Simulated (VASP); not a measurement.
**Cs2NaYF6 under changes of volume**

One of the cells (19.058 Å³/atom); the others are scaled copies at fixed shape and fractional positions:

```
Cs Y Na F
1.0
     0.00000    4.56755    4.56755
     4.56755    0.00000    4.56755
     4.56755    4.56755    0.00000
Cs Y Na F
2 1 1 6
Direct
  0.75000 0.75000 0.75000
  0.25000 0.25000 0.25000
  0.00000 0.00000 0.00000
  0.50000 0.50000 0.50000
  0.75000 0.75000 0.25000
  0.25000 0.25000 0.75000
  0.75000 0.25000 0.75000
  0.25000 0.75000 0.75000
  0.25000 0.75000 0.25000
  0.75000 0.25000 0.25000
```

```yaml
Program: VASP 6.6.1
Functional: PBE
Potentials_or_basis: VASP PAW PBE potentials, release 64 (Cs_sv, Y_sv, Na_pv, F)
Cutoff: 520 eV
k_mesh: 5 × 5 × 5
Occupations: fermi-dirac, width 0.05 eV
Spin: no spin polarisation
```

```tsv
volume (Å³/atom)	energy over the lowest point (meV/atom)	pressure (GPa)	gap on the mesh (eV)
17.563	5.62	2.2	7.39
17.937	1.43	0.9	7.24
18.311	0.00	-0.2	7.11
19.058	4.53	-2.1	6.85
19.432	9.89	-2.9	6.74
19.805	?	?	?
```

Problem. What does the run at 19.805 Å³/atom give?

Solution. Energy over the lowest point 17.03 meV/atom; pressure -3.6 GPa; gap on the mesh 6.62 eV.

Worked out: A Birch-Murnaghan fit of order 3 (a polynomial in V^(-2/3)) to the other rows has its minimum at 18.32 Å³/atom with B0 = V·E''(V) = 53 GPa and B' = 4.6. It gives 17.04 meV/atom at 19.805 Å³/atom, against the run's 17.03, and -dE/dV = -3.4 GPa, against -3.6. A straight line through the other rows of the gap, of slope -6.43 eV per unit of ln V (its deformation potential), extrapolates to 6.61 eV, against the run's 6.62.

Energies are extrapolated to zero smearing.

Caveats: spin-orbit coupling is left out, which moves the levels of the heavy elements; an odd mesh through Γ misses points on the zone boundary, where band edges often lie.

Run times: 6 timed runs behind this (PBE equation of state; inputs of 10 atoms) needed 1.7 to 2.8 min of wall time each (median 2.2 min), on one MPI rank of AMD EPYC 9R14 (Zen 4). Launch command: `mpirun -np 1 vasp_std > vasp.out`. The hosts were shared with other jobs.
